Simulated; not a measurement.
# NiTe2: the cost of one run

Program: an electronic-structure code. Level of theory: DFT PBE without U, plane waves, PAW. These are calculated values, not measurements.

The COD entry's cell or inner coordinates are ideal or old and differ from later refinements, so a difference from it is no clean test against experiment.

## 1. The structure to begin with

The structure is trigonal, space group P-3m1 (No. 164). Conventional cell: a = 3.861 Å, b = 3.861 Å, c = 5.297 Å, α = 90.00°, β = 90.00°, γ = 120.00°. Around Ni (site symmetry -3m) lie 6 Te at 2.59 Å. Around Te (site symmetry 3m) lie 3 Ni at 2.59 Å.

Structure file:

```
CELL_PARAMETERS angstrom
3.86100 0.00000 0.00000
-1.93050 3.34372 0.00000
0.00000 0.00000 5.29700
ATOMIC_POSITIONS crystal
Ni 0.00000 0.00000 0.00000
Te 0.33333 0.66667 0.25000
Te 0.66667 0.33333 0.75000
```

Magnetic order typed: ferromagnetic.

An earlier series on this cell reached its lowest free state from «random orbitals: single harmonics, first filling», perhaps among other starts (it ended without moments).

## 2. Random orbitals: single harmonics, second filling

Input file input.yaml:

```yaml
crystal:
  lattice:
    - [3.86099755, 0.0, 0.0]
    - [-1.93049878, 3.34372196, 0.0]
    - [0.0, 0.0, 5.29699907]
  atoms:
    - { symbol: Ni, position: [0.0, 0.0, 0.0], spin: 0.3 }
    - { symbol: Te, position: [0.3333333333, 0.6666666667, 0.25] }
    - { symbol: Te, position: [0.6666666667, 0.3333333333, 0.75] }
basis:
  ecutwfc: 420
  ecutrho_ratio: 4
kpoints:
  mp_grid: { grid: [6, 6, 4] }
hamiltonian:
  xc: pbe
  hubbard:
    sites:
      - { site: 0, l: d, u_eff: 0.0, starting_ns: [{ spin: up, occupation_matrix: s0up }, { spin: down, occupation_matrix: s0down }] }
    occupation_matrices:
      s0up:
        matrix:
          - [0.97, 0.0, 0.0, 0.0, 0.0]
          - [0.0, 0.97, 0.0, 0.0, 0.0]
          - [0.0, 0.0, 0.02, 0.0, 0.0]
          - [0.0, 0.0, 0.0, 0.02, 0.0]
          - [0.0, 0.0, 0.0, 0.0, 0.97]
      s0down:
        matrix:
          - [0.97, 0.0, 0.0, 0.0, 0.0]
          - [0.0, 0.97, 0.0, 0.0, 0.0]
          - [0.0, 0.0, 0.02, 0.0, 0.0]
          - [0.0, 0.0, 0.0, 0.97, 0.0]
          - [0.0, 0.0, 0.0, 0.0, 0.02]
    ns_hold: until_converged
scf:
  occupations: { method: gaussian, width: 0.05 }
  lower_state_search: "off"
  max_iter: 150
output:
  forces: true
  stress: true
  eigenvalues: true
  populations: true
  hubbard: { sites: [{ site: 0, l: d }] }
magnetization:
  spin_polarized: true
```

The typed matrices put 0.97 on the chosen orbitals and 0.02 on the others, and are held until the SCF converges, then released.

Run with:

```bash
> dft run input.yaml --threads 2 --pin off --max-ram 3072MiB --backend cpu --events-out ev --progress --plain --runs-dir out
```

**Question.** How long does this run take on 2 threads of Arm Neoverse N1, shared host, and how much memory does it need?

About 74 s, with a peak of 0.51 GiB.
